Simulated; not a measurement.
The system is BW2.

```xyz
6
Lattice="-2.7840 2.7840 2.3720 2.7840 -2.7840 2.3720 2.7840 2.7840 -2.3720" Properties=species:S:1:pos:R:3 pbc="T T T"
W     0.9421    1.8419    2.3720
W     1.8419   -0.9421    2.3720
W     1.8419    0.9421    0.0000
W     0.9421    3.7261    0.0000
B     0.0000    0.0000    3.5580
B     0.0000    0.0000    1.1860
```

Base run:

| Property | Result |
| --- | --- |
| Program | unnamed code |
| Functional | PBEsol |
| Potentials or basis | built-in PAW |
| Cutoff | 420 eV (not typed: the program's choice for these potentials) |
| k mesh | 5 × 5 × 5 |
| Occupations | fermi-dirac, width 0.05 eV |
| Spin | no spin polarisation |

Its results: band gap on the k mesh none (metal or under the smearing width); pressure -3.4 GPa; largest force 0.156 eV/Å.

Q: After a change of settings the same cell gave: band gap on the k mesh none (metal or under the smearing width); pressure 15.4 GPa; largest force 0.087 eV/Å. Which change was it?
A. functional from PBEsol to r2SCAN; cutoff from 420 eV (not typed: the program's choice for these potentials) to 500 eV (not typed: the program's choice for these potentials)
B. functional from PBEsol to RPBE
C. functional from PBEsol to PBE
D. functional from PBEsol to BLYP

A: D.

BLYP binds less tightly than PBEsol, so the same cell stands under more pressure.

Caveats: spin-orbit coupling is left out, which moves the levels of the heavy elements; the PAW data sets come from PBE, with cores solved anew for the run's functional, which leaves a small shift of forces and pressure.

Cost: 7 timed runs behind this (inputs of 6 atoms) needed 11 to 38 s of wall time each (median 12 s), on 2 threads of Arm Neoverse N1. Of these: PBE band structure, 11 s; PBEsol band structure, 12 s; RPBE band structure, 12 s; BLYP band structure, 12 s; r2SCAN band structure, 38 s. This isn't a like-for-like benchmark. The hosts were shared, and the program was a development build.
